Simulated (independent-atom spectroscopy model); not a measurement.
Microprobe k-ratios of Na₂MgSiO₄

Material: Na₂MgSiO₄, density 2.666 g/cm³ (from a cell in the Crystallography Open Database). k-ratios are calculated against notional pure-element standards by Monte Carlo with 8000 tracks; absorption is included, secondary fluorescence is not, and H to Be give no line. Absorption of lines under 1 keV comes from tables that are poor there, so their k-ratios are uncertain by tens of per cent; lines near an edge of the matrix are ill-defined too.

Beam 20 keV at normal incidence, take-off angle 40°.

```tsv
line	mass share (%)	k-ratio	k / mass fraction	escaping fraction	mean depth (nm)
Na Kα	28.3	0.143	0.50	0.39	1300
Mg Kα	15.0	0.0646	0.43	0.34	1300
Si Kα	17.3	0.101	0.58	0.51	1200
O Kα	39.4	0.202	0.51	0.25	1300
```

Run: 0.72 s of CPU time on 1 thread of Intel(R) Xeon(R) Processor @ 2.60GHz (shared host), peak memory 0.87 GiB. The time includes the standards where they had not yet been cached.
